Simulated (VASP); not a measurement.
Runs of VASP 6.6.1 on GaP. The structure is hexagonal, space group P6_3mc (No. 186). The conventional cell has a = 3.842 Å, b = 3.842 Å, c = 6.333 Å, α = 90.00°, β = 90.00°, γ = 120.00°. Ga (site symmetry 3m) has 4 P at 2.36 to 2.37 Å as nearest neighbours. P (site symmetry 3m) is surrounded by 4 Ga at 2.36 to 2.37 Å. Measurements of this composition are mostly on another form, of space group No. 216.

| task | level | cell | cutoff (eV) | smearing | gap on the mesh (eV) | pressure (GPa) | relaxed volume (Å³/atom) | largest force (eV/Å) |
| --- | --- | --- | --- | --- | --- | --- | --- | --- |
| relaxation of cell and atoms | revPBE+D3(BJ) | relaxed | 600 | fermi-dirac 0.05 eV | 1.50 | 0.0 | (b) | 0.01 |
| relaxation of cell and atoms | RPBE+D4 | relaxed | 600 | fermi-dirac 0.05 eV | 1.53 | 0.0 | 19.64 | 0.01 |
| relaxation of cell and atoms | revPBE+D4 | relaxed | 600 | fermi-dirac 0.05 eV | 1.51 | 0.0 | 19.76 | - |
| relaxation of cell and atoms | revPBE+D3 | relaxed | 600 | fermi-dirac 0.05 eV | 1.43 | 0.0 | (a) | 0.01 |
| single point | PBE | as given | 520 | gaussian 0.028 eV | 1.37 | 2.5 | - | - |
| relaxation of cell and atoms | PBEsol+D4 | relaxed | 600 | fermi-dirac 0.05 eV | 1.35 | 0.0 | 19.67 | - |
| relaxation of cell and atoms | PBEsol+rVV10 | relaxed | 600 | fermi-dirac 0.05 eV | 1.29 | 0.0 | 20.00 | - |
| single point | PBE | as given | 520 | gaussian 0.019 eV | 1.37 | 2.4 | - | - |

Alike in all rows: potentials or basis VASP PAW PBE potentials, release 64 (Ga_d, P); no spin polarisation; k mesh 8 × 8 × 4.

Question: Fill in the values left out.

Answer: (a) 20.47; (b) 19.88.

Caveats: the PAW data sets were made with another functional, which shifts forces and pressure a little (some runs).

A k mesh can miss the band edges, and the runs leave out spin-orbit coupling on Ga.

Time and hardware: 8 timed runs behind this (inputs of 4 atoms) needed 35 s to 5.3 min of wall time each (median 2 min), on one MPI rank of Intel Xeon 6975P-C (Granite Rapids) or Intel Xeon Platinum 8488C (Sapphire Rapids). For example: PBE single point (2 runs), 35 s each; RPBE+D4 cell relaxation, 89 s; revPBE+D3 cell relaxation, 99 s; PBEsol+D4 cell relaxation, 2.4 min; revPBE+D4 cell relaxation, 3.6 min; revPBE+D3(BJ) cell relaxation, 5.3 min. Launch command: `mpirun -np 1 vasp_std > vasp.out`. This isn't a like-for-like benchmark. The hosts were shared with other jobs, which can slow a run.
